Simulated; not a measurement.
# Lu₂MgS₄: field gradients at two levels of theory

Cell: a Materials Project structure (computed, not necessarily an observed phase).

Space group Fd-3m:1 (No. 227); a = 10.9307 Å.

```csv
site,Wyckoff,site symmetry,x,y,z
Mg,8b,-43m,0.0000,0.0000,0.5000
Lu,16c,.-3m,0.6250,0.6250,0.1250
S,32e,.3m,0.3810,0.6190,0.1190
```

One atom of each set is listed; the run and its k-mesh use a cell of 14 atoms with edges of 7.73, 7.73, 7.73 Å.

First run. Level of theory: DFT, PBE, plane waves and PAW, scalar-relativistic, 420 eV cutoff, Γ-centred 5×5×5 k-points, Fermi–Dirac smearing 0.02 eV.

```csv
site,V_zz (10²¹ V/m²),η
Lu,0.46,0.00
S,2.96,0.00
```

Second run. The same atoms and settings, except that the functional is r2SCAN and the cutoff is 500 eV.

**Question.** What does the second run give?

**Answer.** 

| site | V_zz | η | change of V_zz |
| --- | --- | --- | --- |
| Lu | 0.44 | 0.00 | -0.02 |
| S | 2.66 | 0.00 | -0.30 |

The largest change of V_zz is on S, from 2.96 to 2.66. In per cent, |V_zz| changes by -10 on S (all sites that start above 0.5). Sites without a gradient aren't listed.

Without spin–orbit coupling the gradients at and beside Lu can be off by some per cent, at some sites by more.

Cost: of two timed runs behind this (inputs of 14 atoms), the shorter needed 49 s of wall time and the longer 84 s, on one thread of Arm Neoverse V1. Launch command: `dft run input.yaml --threads 1 --pin off --max-ram 2560MiB --backend cpu --events-out ev --progress --plain --runs-dir out`. The hosts were shared, and the program was a development build.
